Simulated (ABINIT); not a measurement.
The system is Te2Pd (Merenskyite).

```
Te Pd
1.0
     4.03650    0.00000    0.00000
    -2.01825    3.49571    0.00000
     0.00000    0.00000    5.12620
Te Pd
2 1
Direct
  0.66667 0.33333 0.75000
  0.33333 0.66667 0.25000
  0.00000 0.00000 0.00000
```

| Property | Result |
| --- | --- |
| Program | ABINIT 10.8.3 (patched build) |
| Task | relaxation of cell and atoms |
| Functional | PBE |
| Dispersion | D3(BJ) |
| Potentials or basis | JTH PAW PBE v2.0 |
| Cutoff | 599 eV |
| k mesh | 6 × 6 × 4 |
| Occupations | fermi-dirac, width 0.05 eV |
| Spin | no spin polarisation |

At the start: pressure 4.1 GPa; volume 24.11 Å³/atom.

Q: Where does the relaxation end?

A: Over 11 steps the energy falls by 40.7 meV/atom and the volume is 24.02 Å³/atom (-0.4 %); space group P-3m1 (No. 164, to 0.05 Å).

The path:
```
step  energy change (eV)  largest force (eV/Å)  pressure (GPa)  volume (Å³)
   1              0.0000                1.1155            4.10        72.33
   2             -0.0414                0.8634            2.28        73.24
   3             -0.0838                0.3767           -0.94        74.94
   4             -0.0898                0.2746           -1.37        75.03
   5             -0.1041                0.0727           -1.77        74.59
   6             -0.1161                0.0328           -1.35        73.49
   7             -0.1209                0.0728           -0.44        72.30
   8             -0.1216                0.0343           -0.16        72.16
   9             -0.1218                0.0012            0.01        72.10
  10             -0.1218                0.0007            0.03        72.09
  11             -0.1220                0.0082            0.06        72.05
```

Final structure:
```xyz
3
Lattice="4.0548 0.0000 0.0000 -2.0274 3.5115 0.0000 0.0000 0.0000 5.0602" Properties=species:S:1:pos:R:3 pbc="T T T"
Te    2.0274    1.1705    3.6778
Te    0.0000    2.3410    1.3824
Pd    0.0000    0.0000    0.0000
```

Caveat: pairwise dispersion overbinds metals, which lowers pressure and volume.

The PBE+D3(BJ) cell relaxation behind this (3 atoms in its input) took 12 min of wall time on one thread of Arm Neoverse V1. Command: `abinit run.abi > log 2>&1`. The host was shared with other jobs, which can slow a run.
